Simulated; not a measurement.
All numbers below come from DFT PBE, scalar-relativistic, plane waves, PAW. Cutoff 420 eV, Γ-centred meshes of about 0.25 Å⁻¹ or finer for metals and 0.3 Å⁻¹ for insulators (2π included), Gaussian smearing. No spin polarisation. Cell and atoms relax within the symmetry of the start, first on a coarse mesh.

One candidate of a structure search for LaSb was built on the sites of a database cell of CoPt (P4/mmm), with a guessed size:

Space group P4/mmm (No. 123). a = 3.552 Å, b = 3.552 Å, c = 4.862 Å, α = 90.00°, β = 90.00°, γ = 90.00°
```csv
atom,site,symmetry,x,y,z
La,1a,4/mmm,0.0000,0.0000,0.0000
Sb,1d,4/mmm,0.5000,0.5000,0.5000
```

**Question.** Where does the relaxation end?

**Answer.** It goes from P4/mmm at 30.7 Å³/atom to P4/mmm at 30.4 Å³/atom, and is of the tetragonally distorted caesium chloride type. Conventional cell: a = 4.186 Å, c = 3.467 Å. La has 8 Sb at 3.43 Å, 2 La at 3.47 Å and 4 La at 4.19 Å; Sb has 8 La at 3.43 Å, 2 Sb at 3.47 Å and 4 Sb at 4.19 Å.

```yaml
crystal:
  lattice:
    - [4.18588, 0.00000, 0.00000]
    - [0.00000, 4.18588, 0.00000]
    - [0.00000, 0.00000, 3.46692]
  atoms:
    - { symbol: La, position: [0.00000, 0.00000, 0.00000] }
    - { symbol: Sb, position: [0.50000, 0.50000, 0.50000] }
```

**Question.** How far does this end lie above the lowest LaSb cell of the search, and what is that cell?

**Answer.** It lies 227 meV/atom above the lowest cell, into which a cell as deposited in COD also relaxes. That cell is of the rock salt type. Space group Fm-3m (No. 225), cubic, a = 6.549 Å. Around La lie 6 Sb at 3.27 Å; around Sb lie 6 La at 3.27 Å. Counting Sb atoms around La (those within 1.25 times the shortest such distance or 1.15 times the sum of covalent radii, 1.27 where that leaves under three), the guess's end has La 8 and the lowest cell has La 6. The lowest cell has 35.1 Å³/atom and no gap on its mesh; the guess's end has none either.

These runs have no spin–orbit coupling, which can matter for Sb. The guess's end is held by its symmetry and can be a saddle point. Forms with larger cells weren't tried and may lie lower. Some structure types and database cells were kept out of the candidates from the start, so a known form may be missing.

Time and hardware: 5 of the runs behind this (PBE cell relaxation; inputs of 2 atoms) took 13 to 23 s of wall time each (median 15 s), on one thread of Intel Xeon 6975P-C (Granite Rapids). Launch command: `dft run input.yaml --threads 1 --pin off --max-ram 2560MiB --backend cpu --events-out ev --progress --plain --runs-dir out`. The hosts were shared, and the program was a development build.
